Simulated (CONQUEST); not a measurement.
SiC (Moissanite):

```
CELL_PARAMETERS angstrom
3.07600 0.00000 0.00000
0.00000 5.04800 0.00000
0.00000 0.00000 5.32779
ATOMIC_POSITIONS crystal
Si 0.00000 0.50000 0.33333
Si 0.50000 0.50000 0.83333
Si 0.00000 0.00000 0.66667
Si 0.50000 0.00000 0.16667
C 0.00000 0.88500 0.33333
C 0.50000 0.88500 0.83333
C 0.00000 0.38500 0.66667
C 0.50000 0.38500 0.16667
```

* Program: CONQUEST 1.3
* Task: single point
* Functional: PBE
* Potentials or basis: PseudoDojo NC PBE, DZP, grid cutoff 120 Ha
* k mesh: 6 × 4 × 4
* Occupations: fermi-dirac, width 0.05 eV
* Spin: no spin polarisation

On this cell: pressure 6.3 GPa; largest force 0.806 eV/Å; band gap on the k mesh 2.25 eV.

The same run follows on a disturbed copy (atoms moved at random, drawn with an rms of 0.05 Å):

```
Si C
1.0
     3.07600    0.00000    0.00000
     0.00000    5.04800    0.00000
     0.00000    0.00000    5.32779
Si C
4 4
Cartesian
  1.5168 2.5656 4.4268
  3.0548 2.5656 1.7629
  1.5178 0.0067 0.8908
  3.0558 0.0067 3.5547
  1.5252 4.4799 4.4935
  3.0632 4.4799 1.8296
  1.5319 1.9184 0.9114
  3.0699 1.9184 3.5753
```

Problem. What does the disturbed cell give?

Solution. The energy moves by +8.7 meV/atom; pressure 6.3 GPa; largest force 1.576 eV/Å; band gap on the k mesh 2.15 eV.

Forces on the atoms (eV/Å):
```
Si   0.315 -0.300  0.763
Si   0.315 -0.300  0.763
Si   0.154  0.985  1.144
Si   0.154  0.985  1.144
C   -0.135 -0.931 -1.264
C   -0.135 -0.931 -1.264
C   -0.322  0.246 -0.646
C   -0.322  0.246 -0.646
```

Stress tensor (GPa, compression positive):
```
5.66 0.55 0.31
0.55 4.90 2.19
0.31 2.19 8.20
```

Caveats: the basis of atomic orbitals isn't converged, which shifts pressures, moduli and gaps; the box holds several primitive cells, so bands are folded and the points are those of the box's own zone (some runs).

A k mesh can miss the band edges.

Of two timed runs behind this (PBE single point), the shorter took 69 s of wall time and the longer 76 s, on one thread of Intel Xeon Platinum 8488C (Sapphire Rapids). Launch command: `Conquest`. The hosts were shared, so the times are rough.
